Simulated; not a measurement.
Level of theory: DFT PBE, scalar-relativistic, plane waves, PAW. Settings: cutoff 420 eV, Γ-centred meshes spaced at most about 0.3 Å⁻¹ (2π included), Gaussian smearing. No spin polarisation.

Temperature and zero-point effects are left out.

Two forms of BN were relaxed alike.

1.

```cif
data_structure
_symmetry_space_group_name_H-M 'P6_3/mmc'
_symmetry_Int_Tables_number 194
_cell_length_a 2.5122
_cell_length_b 2.5122
_cell_length_c 8.3432
_cell_angle_alpha 90.000
_cell_angle_beta 90.000
_cell_angle_gamma 120.000
_cell_volume 45.60
loop_
_atom_site_label
_atom_site_type_symbol
_atom_site_symmetry_multiplicity
_atom_site_Wyckoff_symbol
_atom_site_fract_x
_atom_site_fract_y
_atom_site_fract_z
_atom_site_occupancy
B1 B 2 c 0.33333 0.66667 0.25000 1
N1 N 2 d 0.33333 0.66667 0.75000 1
```

2.

```cif
data_structure
_symmetry_space_group_name_H-M 'R3m:H'
_symmetry_Int_Tables_number 160
_cell_length_a 2.5121
_cell_length_b 2.5121
_cell_length_c 12.5379
_cell_angle_alpha 90.000
_cell_angle_beta 90.000
_cell_angle_gamma 120.000
_cell_volume 68.52
loop_
_atom_site_label
_atom_site_type_symbol
_atom_site_symmetry_multiplicity
_atom_site_Wyckoff_symbol
_atom_site_fract_x
_atom_site_fract_y
_atom_site_fract_z
_atom_site_occupancy
B1 B 3 a 0.66667 0.33333 0.33289 1
N1 N 3 a 0.00000 0.00000 0.33288 1
```

Task: Which would you expect to be lower, and how large is the difference?

Result: They are level within the accuracy (under 1 meV/atom apart). Cell 1 has the hexagonal BN type, space group P6_3/mmc (No. 194), 11.4 Å³/atom and a gap of 4.40 eV on its mesh; cell 2 has space group R3m (No. 160), 11.4 Å³/atom and a gap of 4.39 eV. In cell 1, B is surrounded by 3 N at 1.45 Å; N is surrounded by 3 B at 1.45 Å. In cell 2, around B lie 3 N at 1.45 Å; around N lie 3 B at 1.45 Å. Origin: cell 1 and cell 2, each reached from a Materials Project cell. Shaken at random and relaxed again, cell 2 came back. Checks on cell 2: phonons real on a 4×4×2 q mesh, imaginary between its points (to 20i cm⁻¹, which can come from the interpolation).

No dispersion correction is applied, so the spacing and binding between layers, chains or molecules are poorly described (P6_3/mmc, R3m), and this can change margins and order among such cells. Kohn–Sham gaps at this level usually fall short of measured ones.
